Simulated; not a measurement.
## InGaAs$_{2}$ at several levels of theory

One geometry, relaxed with PBE, and single points on it; plane waves with PAW potentials, scalar-relativistic unless the row names spin-orbit coupling. No spin polarisation. Meshes are on the primitive cell of 4 atoms. Gaps are the least over mesh and band path; pressure is positive in compression. Smearing is Gaussian, 0.10 eV.

```
CELL_PARAMETERS angstrom
4.20908 0.00000 0.00000
0.00000 4.20908 0.00000
0.00000 0.00000 5.99974
ATOMIC_POSITIONS crystal
In 0.00000 0.00000 0.50000
Ga 0.50000 0.50000 0.00000
As 0.50000 0.00000 0.76927
As 0.00000 0.50000 0.23073
```

| level | cutoff (eV) | k mesh | gap (eV) | pressure (GPa) | rough cost with bands (core-min) |
| --- | --- | --- | --- | --- | --- |
| PBE | 420 | 10×10×8 | 0 | 0.0 | 1 |

**Question.** What do PBE with spin-orbit coupling, LDA give on the same cell?

**Answer.**
```tsv
level	cutoff (eV)	k mesh	gap (eV)	pressure (GPa)	rough cost with bands (core-min)
PBE with spin-orbit coupling	420	10×10×8	0.03	0.0	1.6
LDA	420	10×10×8	0	-4.3	1.1
```

Hardware for the timed runs behind this: one thread of AMD EPYC 9R45 (Zen 5). The hosts were shared with other jobs. The program was a development build.
